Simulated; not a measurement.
Crystal: AlAs.

```xyz
2
Lattice="0.0000 2.9039 2.9039 2.9039 0.0000 2.9039 2.9039 2.9039 0.0000" Properties=species:S:1:pos:R:3 pbc="T T T"
As    4.3559    4.3559    4.3559
Al    0.0000    0.0000    0.0000
```

The cell isn't the ideal one: volume scaled by 1.08.

| Item | Value |
| --- | --- |
| Program | unnamed code |
| Task | relaxation of cell and atoms |
| Functional | exchange-only PBE |
| Potentials or basis | built-in PAW |
| Cutoff | 420 eV (not typed: the program's choice for these potentials) |
| k mesh | 8 × 8 × 8 |
| Occupations | fermi-dirac, width 0.01 eV |
| Spin | spin-orbit coupling, no magnetisation |

At the start: volume 24.49 Å³/atom.

**Question.** Where does the relaxation end?

**Answer.** It ends after 5 steps and the volume is 26.48 Å³/atom (+8.1 %); space group F-43m (No. 216, to 0.05 Å).

Step by step:
| step | energy change (eV) | largest force (eV/Å) | volume (Å³) |
| --- | --- | --- | --- |
| 1 | 0.0000 | 0.0000 | 48.98 |
| 2 | -0.0491 | 0.0000 | 52.35 |
| 3 | -0.0501 | 0.0000 | 52.89 |
| 4 | -0.0501 | 0.0000 | 52.97 |
| 5 | -0.0512 | 0.0000 | 52.97 |

Final structure:
```cif
data_structure
_symmetry_space_group_name_H-M 'P 1'
_symmetry_Int_Tables_number 1
_cell_length_a 4.2154
_cell_length_b 4.2154
_cell_length_c 4.2154
_cell_angle_alpha 60.000
_cell_angle_beta 60.000
_cell_angle_gamma 60.000
_cell_volume 52.97
loop_
_atom_site_label
_atom_site_type_symbol
_atom_site_fract_x
_atom_site_fract_y
_atom_site_fract_z
_atom_site_occupancy
As1 As 0.75000 0.75000 0.75000 1
Al1 Al 0.00000 0.00000 0.00000 1
```

Caveat: the plane-wave basis is chosen anew once the cell has moved, so the energies of steps on either side of that aren't comparable; the PAW data sets come from PBE, with cores solved anew for the run's functional, which leaves a small shift of forces and pressure.

Run time: the run behind this (2 atoms in its input) took 23 s of wall time on one thread of Arm Neoverse V2, with a peak memory of 0.44 GiB. Command: `dft run input.yaml --threads 1 --pin off --max-ram 2560MiB --backend cpu --events-out ev --progress --plain --runs-dir out`. The host was shared, so the time is rough. The program was a development build.
